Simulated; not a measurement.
# Pd (Im-3m): a series of runs

One crystal, Pd, is run at these levels: PBEsol; tasks: band structure, phonons, elastic constants.

Everything below comes from runs of the program. Logs are shortened: lines on timing, memory, paths and dates and some standing lists are left out, and cuts for length are marked.

### 1 Starting point

The structure is cubic, space group Im-3m (No. 229). The conventional cell has a = 3.145 Å, b = 3.145 Å, c = 3.145 Å, α = 90.00°, β = 90.00°, γ = 90.00°. Pd (site symmetry m-3m) has 8 Pd at 2.72 Å as nearest neighbours.

This isn't the form of Pd at room conditions, which is fcc.

### 2 Band structure, PBEsol, spin-orbit coupling, no magnetisation

input.yaml reads:

```yaml
crystal:
  lattice:
    - [-1.572281, 1.572281, 1.572281]
    - [1.572281, -1.572281, 1.572281]
    - [1.572281, 1.572281, -1.572281]
  atoms:
    - { symbol: Pd, position: [0.0, 0.0, 0.0] }
hamiltonian:
  xc: pbesol
  pseudopotentials: { kind: paw_fr }
magnetization:
  noncollinear: true
  spin_orbit: true
kpoints:
  mp_grid: { grid: [12, 12, 12] }
  band_path:
    path:
      - [[0.0, 0.0, 0.0], [0.5, -0.5, 0.5], [0.0, 0.0, 0.5], [0.0, 0.0, 0.0], [0.25, 0.25, 0.25], [0.5, -0.5, 0.5]]
      - [[0.25, 0.25, 0.25], [0.0, 0.0, 0.5]]
    npoints: 14
scf:
  occupations: { method: fermi_dirac, width: 0.05 }
  n_extra_bands: 6
output:
  forces: true
  stress: true
  eigenvalues: true
  fatbands: false
  write_density: true
  write_potential: true
  elf: true
  volumetric_format: npy
```

Potentials or basis: built-in PAW.

Run with:

```sh
> dft run input.yaml --threads 2 --pin off --max-ram 5632MiB --backend cpu --events-out ev --progress --plain --runs-dir out
```

Log:

```text
Warning: RAYON_NUM_THREADS=2 ignored (pool sized by the plan → 2); use --threads N
scf.n_extra_bands = 6 over 18 filled bands (N_el = 18.0): the run solves 24 bands
Engine: dft, x86_64-unknown-linux-gnu
Pseudopotentials: kind: paw_fr
Pseudopotential: Pd, paw_fr, valence charge 18, recommended cutoff 420 eV (normal), Pd.paw#standard-fr
Functional definition: PBEsol
  exchange = pbesol_x
  correlation = pbesol_c
non-collinear run that drives no moment, with spin-orbit: no starting moment large enough to seed its density (crystal.atoms[].spin), no starting occupations that ask for one, no magnetisation constraint and no magnetic field, so the semilocal B_xc is pinned to zero
Crystal: 1 atoms, lattice volume = 15.547 Å³
Basis set: ecut = 420 eV, 321 PW (Γ), exchange–correlation on 40×40×40 points (8 copies of the dense FFT grid, shifted against one another)
Bands: 24, of which v1, the nominal top of the filled ones, is band 18 counted from 1 (17 counted from 0)
Symmetry: 48 space group operations + 48 with time reversal
Magnetic group: BNS 229.141 (UNI 1643), of the structure as read, at distance tolerance 2.5e-5 Å
k-points: 72 of 1728
Projection manifold: j_resolved (fully-relativistic pseudo-atomic orbitals)
Non-local potential: Pd, projectors of the file, l = 0: 2, l = 1: 4, l = 2: 4, l = 3: 2
PAW form: soft (Blöchl's): semilocal exchange-correlation on the pseudo side does not see the compensation charge
PAW frozen core: Pd, regenerated for the run's functional, and the local potential with it (the file was generated under x = pbe(κ = 0.804, μ = 0.2195149727645171), c = pbe(β = 0.06672455060314922))
PAW one-centre angular grid: Pd, 590 points (default); XC on 64 Gauss nodes
Initial density: superposition of atomic densities (chi_scale 0.1, normalization cell)
Initial wavefunctions: pseudopotential atomic-orbital guess
Functional: x = pbesol(κ = 0.804, μ = 0.12345679012345678), c = pbesol(β = 0.046)
SCF iter   1: F=—  HF=-6909.752689 eV  |F-HF|=—  |Δ(HF+E_count)|=         —  Δρ=1.65e-1  dr2=4.27e0  dr2_m=0.00e0 (ungated)  ethr=3.10e-3  |M|=0.00e0 ∫|m|=0.00e0 μB  |m|>n=0.0e0 m-floor=0.0e0 τ_xc=0.0e0  β_m=0.30  ⟨swp⟩=7.1  Hψ=4310  notcnv=0
preconditioner: auto → none  [metal: Δε(μ)=0.034 eV  Ē_g=10.983 eV  σ=0.050 eV  W_gap=0.16  n_scr=0 (ndim 8)  ℏωp=29.8 eV  f_vac=0.000  D(μ)=1.02/eV (n_scr^D=12)]
SCF iter   2: F=—  HF=-6908.657208 eV  |F-HF|=—  |Δ(HF+E_count)|=    1.10e0  Δρ=4.44e-2  dr2=1.67e-1  dr2_m=0.00e0 (ungated)  ethr=3.10e-3  |M|=0.00e0 ∫|m|=0.00e0 μB  |m|>n=0.0e0 m-floor=0.0e0 τ_xc=0.0e0  β_m=0.33  ⟨swp⟩=2.4  Hψ=1950  notcnv=0  defer=78
SCF iter   3: F=—  HF=-6908.616837 eV  |F-HF|=—  |Δ(HF+E_count)|=   4.04e-2  Δρ=2.51e-2  dr2=3.39e-2  dr2_m=0.00e0 (ungated)  ethr=9.29e-4  |M|=0.00e0 ∫|m|=0.00e0 μB  |m|>n=0.0e0 m-floor=0.0e0 τ_xc=0.0e0  β_m=0.57  ⟨swp⟩=2.0  Hψ=1117  notcnv=0  defer=80
SCF iter   4: F=—  HF=-6908.602640 eV  |F-HF|=—  |Δ(HF+E_count)|=   1.42e-2  Δρ=7.88e-4  dr2=6.77e-5  dr2_m=0.00e0 (ungated)  ethr=1.88e-4  |M|=0.00e0 ∫|m|=0.00e0 μB  |m|>n=0.0e0 m-floor=0.0e0 τ_xc=0.0e0  β_m=0.78  ⟨swp⟩=3.0  Hψ=1628  notcnv=0  defer=80
SCF iter   5: F=—  HF=-6908.602643 eV  |F-HF|=—  |Δ(HF+E_count)|=   2.47e-6  Δρ=1.73e-4  dr2=1.94e-6  dr2_m=0.00e0 (ungated)  ethr=3.76e-7  |M|=0.00e0 ∫|m|=0.00e0 μB  |m|>n=0.0e0 m-floor=0.0e0 τ_xc=0.0e0  β_m=0.89  ⟨swp⟩=2.0  Hψ=1219  notcnv=0  defer=80
SCF iter   6: F=-6908.602643 eV  HF=-6908.602643 eV  |F-HF|=4.76e-9  |Δ(HF+E_count)|=   6.10e-7  Δρ=1.19e-5  dr2=3.93e-9  dr2_m=0.00e0 (ungated)  ethr=5.56e-10  |M|=0.00e0 ∫|m|=0.00e0 μB  |m|>n=0.0e0 m-floor=0.0e0 τ_xc=0.0e0  ⟨swp⟩=10.3  Hψ=5575  notcnv=0
SCF 1 converged in 6 iterations: F = -6908.602643 eV  dr2 = 3.93e-9
NSCF: frozen V_eff on 86 k-points
SCF converged after 6 iterations
Magnetization: |M| = 0.0000 μB,  M = (+0.0000, +0.0000, +0.0000) μB
Absolute magnetization: 0.0000 μB (∫|m|)
  site 0: m = (+0.0000, +0.0000, +0.0000) μB, |m| = 0.0000 μB  (R = 1.12 Å)
Free energy (F): -6908.602643 eV
Harris-Foulkes:  -6908.602643 eV  (|F-HF|=4.76e-9)
Internal energy: -6908.592324 eV  (E = F + TS)
E sigma→0 (E₀):  -6908.597484 eV
Entropy (-TS):   -0.010319 eV (-10.319 meV/atom)
Fermi energy:    18.290656 eV
--- Per-component energies (eV) ---
  E_band       = -160.576019
  E_kinetic    = 512.317345
  E_local      = -1821.427527  (includes V_loc(G=0)·N_el)
  E_nonlocal   = 218.319606
  E_hartree    = 734.882086
  E_xc         = -167.062866
  E_vxc        = -210.345006  (∫ρ·V_xc dr)
  E_paw        = -3686.218948  (= ΣΔE_a)
  E_vpaw       = -329.204471  (= ΣTr[D̂ρ^β])
  E_aug_tail   = 0.000173  (compensation charges beyond the density's cutoff)
  E_ewald      = -2699.706598
  E_core_change = 0.304406  (= ΣΔE_core)
  E_smearing   = -0.010319  (= −TS)
  E_closure    = -0.000000  (closes the sum)
  Σ components = -6908.602643   (vs F -6908.602643, Δ=0.00e0)
--- Forces (eV/Å), atoms counted from 1 ---
  atom   1  Pd    -0.00000000     0.00000000     0.00000000
  max |Σ_I F_I| component: 3.25e-31 eV/Å
--- Stress (GPa, compression-positive) ---
       -9.887681      -0.000000       0.000000
       -0.000000      -9.887681       0.000000
       -0.000000      -0.000000      -9.887681
  P = ⅓ Tr σ = -9.8877 GPa (-98.877 kbar)
--- Band table (eV; the first three rows and the last of 72) ---
  k-point 0: bands = ["-65.5691", "-65.5691", "-34.2669", "-34.2669", "-29.7274", "-29.7274", "-29.7274", "-29.7274", "11.4465", "11.4465", "15.4186", "15.4186", "15.4186", "15.4186", "15.7246", "15.7246", "17.4397", "17.4397", "17.4397", "17.4397", "37.2760", "37.2760", "37.2767", "37.2767"]
  k-point 1: bands = ["-65.5659", "-65.5659", "-34.2756", "-34.2756", "-29.7469", "-29.7469", "-29.7314", "-29.7314", "11.7003", "11.7003", "15.3750", "15.3750", "15.4815", "15.4815", "15.8001", "15.8001", "17.3459", "17.3459", "17.4478", "17.4478", "37.0740", "37.0740", "37.2933", "37.2933"]
  k-point 2: bands = ["-65.5573", "-65.5573", "-34.2994", "-34.2994", "-29.7998", "-29.7998", "-29.7423", "-29.7423", "12.3934", "12.3934", "15.1978", "15.1978", "15.5157", "15.5157", "16.2359", "16.2359", "17.1767", "17.1767", "17.4776", "17.4776", "35.8589", "35.8589", "36.8997", "36.8997"]
  k-point 71: bands = ["-65.4850", "-65.4850", "-34.4803", "-34.4803", "-30.0119", "-30.0119", "-30.0119", "-30.0119", "13.4266", "13.4266", "13.4266", "13.4266", "18.3786", "18.3786", "18.3786", "18.3786", "18.7235", "18.7235", "26.7117", "26.7117", "27.4765", "27.4765", "27.4765", "27.4765"]
```

bands.tsv:

```text
[... 103 lines left out ...]
```

Wall time 3.8 s (2 threads of AMD EPYC 7R43 (Zen 3), shared host); peak memory 0.41 GiB.

Results:

```
Free energy            : -6908.6026 eV
Pressure               : -9.9 GPa
Band gap on the k mesh : none (metal or under the smearing width)
```

Levels at the corners of the path, in eV from the Fermi level:
```
point  band 15  band 16  band 17  band 18  band 19  band 20  band 21  band 22
    Γ    -2.57    -2.57    -0.85    -0.85    -0.85    -0.85    18.99    18.99
    H     0.09     0.09     0.43     0.43     8.42     8.42     9.19     9.19
    N    -0.64    -0.64     0.58     0.58     1.38     1.38     7.46     7.46
    Γ    -2.57    -2.57    -0.85    -0.85    -0.85    -0.85    18.99    18.99
    P    -0.60    -0.60    -0.60    -0.60     8.37     8.37     8.96     8.96
    H     0.09     0.09     0.43     0.43     8.42     8.42     9.19     9.19
    P    -0.60    -0.60    -0.60    -0.60     8.37     8.37     8.96     8.96
    N    -0.64    -0.64     0.58     0.58     1.38     1.38     7.46     7.46
```

Caveat: the PAW data sets come from PBE, with cores solved anew for the run's functional, which leaves a small shift of forces and pressure.

(Part 1 of 2 ends here.)
